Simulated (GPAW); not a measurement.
# CuPd (Skaergaardite) (Pm-3m) in GPAW: single point with LDA

Aim: the single point of CuPd (Skaergaardite) with LDA.

Everything below comes from runs of GPAW 26.7.0. Logs are shortened: lines on timing, memory, paths and dates and some standing lists are left out, and cuts for length are marked. The log counts tension as positive stress, the text compression.

## (1) The crystal as given

It takes space group Pm-3m (No. 221, cubic). The conventional cell has a = 2.988 Å, b = 2.988 Å, c = 2.988 Å, α = 90.00°, β = 90.00°, γ = 90.00°. Pd (site symmetry m-3m) is surrounded by 8 Cu at 2.59 Å. Cu (site symmetry m-3m) has 8 Pd at 2.59 Å as nearest neighbours.

## (2) Single point, LDA

run.py reads:

```python
from ase.dft.bandgap import bandgap
from ase.io import read, write
from ase.units import GPa
from gpaw import GPAW, PW

atoms = read('POSCAR')

calc = GPAW(mode=PW(400),
            xc='LDA',
            kpts={'size': (7, 7, 7), 'gamma': True},
            occupations={'name': 'fermi-dirac', 'width': 0.05},
            nbands=26,
            maxiter=120,
            txt='gpaw.txt')
atoms.calc = calc
energy = atoms.get_potential_energy()
forces = atoms.get_forces()
stress = atoms.get_stress()
calc.write('gs.gpw')
write('result.traj', atoms)
print(f'Energy: {energy:.6f} eV')
print('Forces (eV/A):')
print(forces.round(4))
print('Stress (GPa):', (stress / GPa).round(3))
print('Fermi level:', round(calc.get_fermi_level(), 4), 'eV')
print(f'Gap: {bandgap(calc)[0]:.4f} eV, direct: {bandgap(calc, direct=True)[0]:.4f} eV')
```

POSCAR reads:

```
CuPd
1.0
    2.9880000000      0.0000000000      0.0000000000
    0.0000000000      2.9880000000      0.0000000000
    0.0000000000      0.0000000000      2.9880000000
Pd Cu
1 1
Direct
    0.5000000000      0.5000000000      0.5000000000
    0.0000000000      0.0000000000      0.0000000000
```

Potentials or basis: the program's PAW data sets (release 1.2.1) made for this functional, pw.

Started as:

```console
> OMP_NUM_THREADS=1 python run.py
```

gpaw.txt:

```text
__  _  _
 | _ |_)|_||  |
 |__||  | ||/\| - 26.7.0

Input parameters:
  mode=PW(ecut=400.0),
  kpts=MonkhorstPack(size=(7, 7, 7), gamma=True),
  maxiter=120,
  nbands=26,
  occupations=Occupations(name='fermi-dirac', width=0.05),
  xc=XC(name='LDA')

Diagonalizing LCAO Hamiltonian
Converting LCAO to pw mode
   .------.
  /|      |
 * |      |
 | |  Pd  |
 | .------.
 |/      /
 Cu-----*

Atoms  # Å, Bohr magnetons
|   | symbol |        x |        y |        z |    initial magnetic moments |
|---|--------|----------|----------|----------|-----------------------------|
| 0 |     Pd | 1.494000 | 1.494000 | 1.494000 | ( 0.0000,  0.0000,  0.0000) |
| 1 |     Cu | 0.000000 | 0.000000 | 0.000000 | ( 0.0000,  0.0000,  0.0000) |

Unit cell  # Å
| periodic |        x |        y |        z |  lengths |    angles |
|----------|----------|----------|----------|----------|-----------|
|      yes | 2.988000 | 0.000000 | 0.000000 | 2.988000 | 90.000000 |
|      yes | 0.000000 | 2.988000 | 0.000000 | 2.988000 | 90.000000 |
|      yes | 0.000000 | 0.000000 | 2.988000 | 2.988000 | 90.000000 |

Number of symmetries: 48
Symmetry operations  # r_c * U_cc + t_c -> r_c
|    | kind |            matrix            |
|----|------|------------------------------|
|  0 |  E   |  1, 0, 0,  0, 1, 0,  0, 0, 1 |
|  1 |  σ   |  1, 0, 0,  0, 1, 0,  0, 0,-1 |
|  2 |  σ   |  1, 0, 0,  0, 0, 1,  0, 1, 0 |
|  3 |  C4  |  1, 0, 0,  0, 0, 1,  0,-1, 0 |
|  4 |  C4  |  1, 0, 0,  0, 0,-1,  0, 1, 0 |
|  5 |  σ   |  1, 0, 0,  0, 0,-1,  0,-1, 0 |
|  6 |  σ   |  1, 0, 0,  0,-1, 0,  0, 0, 1 |
|  7 |  C2  |  1, 0, 0,  0,-1, 0,  0, 0,-1 |
|  8 |  σ   |  0, 1, 0,  1, 0, 0,  0, 0, 1 |
|  9 |  C2  |  0, 1, 0,  1, 0, 0,  0, 0,-1 |
| 10 |  C3  |  0, 1, 0,  0, 0, 1,  1, 0, 0 |
| 11 |  S6  |  0, 1, 0,  0, 0, 1, -1, 0, 0 |
| 12 |  S6  |  0, 1, 0,  0, 0,-1,  1, 0, 0 |
| 13 |  C3  |  0, 1, 0,  0, 0,-1, -1, 0, 0 |
| 14 |  C4  |  0, 1, 0, -1, 0, 0,  0, 0, 1 |
| 15 |  S4  |  0, 1, 0, -1, 0, 0,  0, 0,-1 |
| 16 |  C3  |  0, 0, 1,  1, 0, 0,  0, 1, 0 |
| 17 |  S6  |  0, 0, 1,  1, 0, 0,  0,-1, 0 |
| 18 |  σ   |  0, 0, 1,  0, 1, 0,  1, 0, 0 |
| 19 |  C4  |  0, 0, 1,  0, 1, 0, -1, 0, 0 |
| 20 |  C2  |  0, 0, 1,  0,-1, 0,  1, 0, 0 |
| 21 |  S4  |  0, 0, 1,  0,-1, 0, -1, 0, 0 |
| 22 |  S6  |  0, 0, 1, -1, 0, 0,  0, 1, 0 |
| 23 |  C3  |  0, 0, 1, -1, 0, 0,  0,-1, 0 |
| 24 |  S6  |  0, 0,-1,  1, 0, 0,  0, 1, 0 |
| 25 |  C3  |  0, 0,-1,  1, 0, 0,  0,-1, 0 |
| 26 |  C4  |  0, 0,-1,  0, 1, 0,  1, 0, 0 |
| 27 |  σ   |  0, 0,-1,  0, 1, 0, -1, 0, 0 |
| 28 |  S4  |  0, 0,-1,  0,-1, 0,  1, 0, 0 |
| 29 |  C2  |  0, 0,-1,  0,-1, 0, -1, 0, 0 |
| 30 |  C3  |  0, 0,-1, -1, 0, 0,  0, 1, 0 |
| 31 |  S6  |  0, 0,-1, -1, 0, 0,  0,-1, 0 |
| 32 |  C4  |  0,-1, 0,  1, 0, 0,  0, 0, 1 |
| 33 |  S4  |  0,-1, 0,  1, 0, 0,  0, 0,-1 |
| 34 |  S6  |  0,-1, 0,  0, 0, 1,  1, 0, 0 |
| 35 |  C3  |  0,-1, 0,  0, 0, 1, -1, 0, 0 |
| 36 |  C3  |  0,-1, 0,  0, 0,-1,  1, 0, 0 |
| 37 |  S6  |  0,-1, 0,  0, 0,-1, -1, 0, 0 |
| 38 |  σ   |  0,-1, 0, -1, 0, 0,  0, 0, 1 |
| 39 |  C2  |  0,-1, 0, -1, 0, 0,  0, 0,-1 |
| 40 |  σ   | -1, 0, 0,  0, 1, 0,  0, 0, 1 |
| 41 |  C2  | -1, 0, 0,  0, 1, 0,  0, 0,-1 |
| 42 |  C2  | -1, 0, 0,  0, 0, 1,  0, 1, 0 |
| 43 |  S4  | -1, 0, 0,  0, 0, 1,  0,-1, 0 |
| 44 |  S4  | -1, 0, 0,  0, 0,-1,  0, 1, 0 |
| 45 |  C2  | -1, 0, 0,  0, 0,-1,  0,-1, 0 |
| 46 |  C2  | -1, 0, 0,  0,-1, 0,  0, 0, 1 |
| 47 |  i   | -1, 0, 0,  0,-1, 0,  0, 0,-1 |

BZ-sampling:
  Number of BZ points: 343
  Number of IBZ points: 20

  Monkhorst-Pack size: [7, 7, 7]
  Monkhorst-Pack shift: [0, 0, 0]

K-points  # in reciprocal-cell coordinates
|     |                                coordinates |     weight |
|-----|--------------------------------------------|------------|
|   0 | (  0.00000000,   0.00000000,   0.00000000) | 0.00291545 |
|   1 | (  0.14285714,   0.00000000,   0.00000000) | 0.01749271 |
|   2 | (  0.14285714,   0.14285714,   0.00000000) | 0.03498542 |
|   3 | (  0.14285714,   0.14285714,   0.14285714) | 0.02332362 |
|   4 | (  0.28571429,   0.00000000,   0.00000000) | 0.01749271 |
|   5 | (  0.28571429,   0.14285714,   0.00000000) | 0.06997085 |
|   6 | (  0.28571429,   0.14285714,   0.14285714) | 0.06997085 |
|   7 | (  0.28571429,   0.28571429,   0.00000000) | 0.03498542 |
|   8 | (  0.28571429,   0.28571429,   0.14285714) | 0.06997085 |
|   9 | (  0.28571429,   0.28571429,   0.28571429) | 0.02332362 |
| ... |                                            |            |
|  19 | (  0.42857143,   0.42857143,   0.42857143) | 0.02332362 |

Plane wave coefficients: 497
Cutoff: 400.0 eV

Spin-components: 1 (collinear spins)
Bands:           26
Projectors:      12
Spin-degeneracy: 2
Datatype:        complex128

Parallelization:
  kpt:    1
  domain: 1
  band:   1

Density:
  Valence electrons: 27.0
  Components: 1
  Grid points: [14 14 14]
  Charge: 0.0  # |e|

Potential:
  Grid points: [14 14 14]

species:
  Pd:
    name:    Palladium
    Z:       46.0
    valence: 16
    core:    30
    charge:  0.0  # [|e|]
    compensation charges:
      type: gauss
      rc: 0.38  # [Å]
      lmax: 2
    cutoffs:
      filter: 2.38  # [Å]
      core: 2.28  # [Å]
    projectors
    | kind |    occ | energy [eV] | rcut [Å] |
    |------|--------|-------------|----------|
    |   5s |  0.000 |      -3.604 |    1.228 |
    |   4p |  6.000 |     -51.371 |    1.360 |
    |   5p |  0.000 |      -0.356 |    1.360 |
    |   4d | 10.000 |      -4.308 |    1.228 |
    |    s |        |      23.607 |    1.228 |
    |    d |        |      22.904 |    1.228 |

    Using partial waves for Pd as LCAO basis

  Cu:
    name:    Copper
    Z:       29.0
    valence: 11
    core:    18
    charge:  0.0  # [|e|]
    compensation charges:
      type: gauss
      rc: 0.33  # [Å]
      lmax: 2
    cutoffs:
      filter: 2.06  # [Å]
      core: 2.43  # [Å]
    projectors
    | kind |    occ | energy [eV] | rcut [Å] |
    |------|--------|-------------|----------|
    |   4s |  1.000 |      -4.857 |    1.164 |
    |   4p |  0.000 |      -0.783 |    1.164 |
    |   3d | 10.000 |      -5.324 |    1.058 |
    |    s |        |      22.354 |    1.164 |
    |    p |        |      26.429 |    1.164 |
    |    d |        |      21.887 |    1.058 |

    Using partial waves for Cu as LCAO basis

Reference energy: -182049.175145  # eV

eigensolver:
  PPCG
  Converge bands: occupied
  niter=2

density mixing:
  MSR1-Mixer
  Pratt-step length: 0.05
  Maximum mixing coefficient: 0.75
  Old densities: 10
  SVD Regularization: 0.005
  Good broyden scale: 1.0
  Trust region scale: 1.0
  Backstep threshold: 4.0
  History deletion threshold: 6.0
  Fourier metric: weight=20.0, sigma=0.015

occupation numbers:
  Fermi-Dirac:
    width: 0.0500  # eV

poisson solver:
  ecut: 3200.0  # eV

xc functional:
  name: None

convergence criteria:
- Maximum [total energy] change in last 3 cyles: 0.0005 eV / valence electron
- Maximum integral of absolute [dens]ity change: 0.0001 electrons / valence electron
- Maximum integral of absolute [eigenst]ate change: 4e-08 eV^2 / valence electron
maximum number of iterations: 120

SCF iterations
|iter     | |      energy | eigst |  dens |
|---------|-|-------------|-------|-------|
|iter:   1| |  -12.205888 | -0.09 |       |
|iter:   2| |  -11.504812 | -2.46 | -0.92 |
|iter:   3| |  -10.089528 | -1.28 | -0.99 |
|iter:   4| |   -9.997871 | -2.13 | -1.58 |
|iter:   5| |   -9.896045 | -2.85 | -1.68 |
|iter:   6| |   -9.884184 | -3.93 | -2.23 |
|iter:   7| |   -9.879945 | -4.02 | -2.25 |
|iter:   8| |   -9.879887c| -6.20 | -3.45 |
|iter:   9| |   -9.879892c| -7.23 | -4.01c|
|iter:  10| |   -9.879891c| -7.88c| -5.00c|

Converged in 10 steps
Energy contributions relative to reference atoms: (reference = -182049.175145)

Energy contributions:
  Kinetic:         -14.996644
  Coulomb:           7.824123
  Zero:             -0.014446
  External:          0.000000
  Xc:               -2.684635
  Entropy:          -0.016578
  Spinorbit:         0.000000
  ----------------------------
  Free energy:      -9.888180
  Extrapolated:     -9.879891

dipole moment: (-6.531521, -6.531521, -6.531521)  # |e|*Ang

Fermi level: 7.969
Eigenvalues  # (at kpt = [0.000, 0.000, 0.000])
| band index |      eig [eV] | occ [0-2] |
|------------|---------------|-----------|
|          0 |       -41.373 |     2.000 |
|        ... |               |           |
|          6 |         5.558 |     2.000 |
|          7 |         5.558 |     2.000 |
|          8 |         5.558 |     2.000 |
|          9 |         6.897 |     2.000 |
|         10 |         6.897 |     2.000 |
|         11 |         7.885 |     1.690 |
|         12 |         7.885 |     1.690 |
|         13 |         7.885 |     1.690 |
|         14 |        16.935 |     0.000 |
|         15 |        16.935 |     0.000 |
|         16 |        16.935 |     0.000 |
|         17 |        24.084 |     0.000 |
|         18 |        24.084 |     0.000 |
|         19 |        24.766 |     0.000 |
|         20 |        30.555 |     0.000 |
|         21 |        30.555 |     0.000 |
|        ... |               |           |
|         25 |        37.676 |     0.000 |

No gap
No difference between direct/indirect transitions

Forces  # eV/Ang
|        x |        y |       z |
|----------|----------|---------|
| -0.00000 | -0.00000 | 0.00000 |  # Pd   0
|  0.00000 |  0.00000 | 0.00000 |  # Cu   1

Stress tensor  # eV/Ang^3
|        x |        y |        z |
|----------|----------|----------|
| 0.091873 | 0.000000 | 0.000000 |
| 0.000000 | 0.091873 | 0.000000 |
| 0.000000 | 0.000000 | 0.091873 |

# Writing to gs.gpw (mode='')
```

Wall time 6.8 s (1 thread of Arm Neoverse V1, shared host); peak memory 0.13 GiB.

The run converged, but some of its settings lie outside the range that counts as converged, so its numbers aren't taken as properties of the crystal.

Results:

| Quantity | Value |
| --- | --- |
| Free energy | -9.8882 eV |
| Pressure | -14.7 GPa |
| Band gap on the k mesh | none (metal or under the smearing width) |

Caveat: with these Cu and Au data sets, volumes or pressures lay over 1.5 % or 2 GPa off other programs in two to four cells of ten; the cutoff is short for stress and forces, so pressures can be off by a GPa or more.
